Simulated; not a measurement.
TlBr:

```
Tl Br
1.0
     3.98000    0.00000    0.00000
     0.00000    3.98000    0.00000
     0.00000    0.00000    3.98000
Tl Br
1 1
Direct
  0.00000 0.00000 0.00000
  0.50000 0.50000 0.50000
```

Base run:

- Program: an electronic-structure code
- Functional: HSEsol
- Potentials or basis: built-in PAW
- Cutoff: 420 eV (not typed: the program's choice for these potentials)
- k mesh: 4 × 4 × 4
- Occupations: fermi-dirac, width 0.05 eV
- Spin: no spin polarisation

Its results: band gap on the k mesh 2.42 eV, direct; pressure -0.8 GPa.

Task: After a change of settings the same cell gave: band gap on the k mesh 2.77 eV, direct; pressure 0.4 GPa. Which change was it?
A. functional from HSEsol to PBE0
B. functional from HSEsol to B3LYP
C. functional from HSEsol to r2SCAN0; cutoff from 420 eV (not typed: the program's choice for these potentials) to 500 eV (not typed: the program's choice for these potentials)
D. functional from HSEsol to r2SCANh; cutoff from 420 eV (not typed: the program's choice for these potentials) to 500 eV (not typed: the program's choice for these potentials)

Result: D.

Caveats: spin-orbit coupling is left out, which as a rule narrows the gap of such compounds by several tenths of an eV; the PAW data sets come from PBE, with cores solved anew for the run's functional, which leaves a small shift of forces and pressure; the thresholds are loose for stress.

Wall time of the runs with 2 atoms in the input: HSEsol band structure, 2.5 min; r2SCANh band structure, 3.5 min; PBE0 band structure, 3.6 min; r2SCAN0 band structure, 4.5 min; B3LYP band structure, 5.4 min. They ran on 2 threads of Intel Xeon at 2.5 GHz (Skylake/Cascade Lake). The times give a sense of scale, and aren't a controlled comparison. The hosts were shared, so the times are rough. The program was a development build.
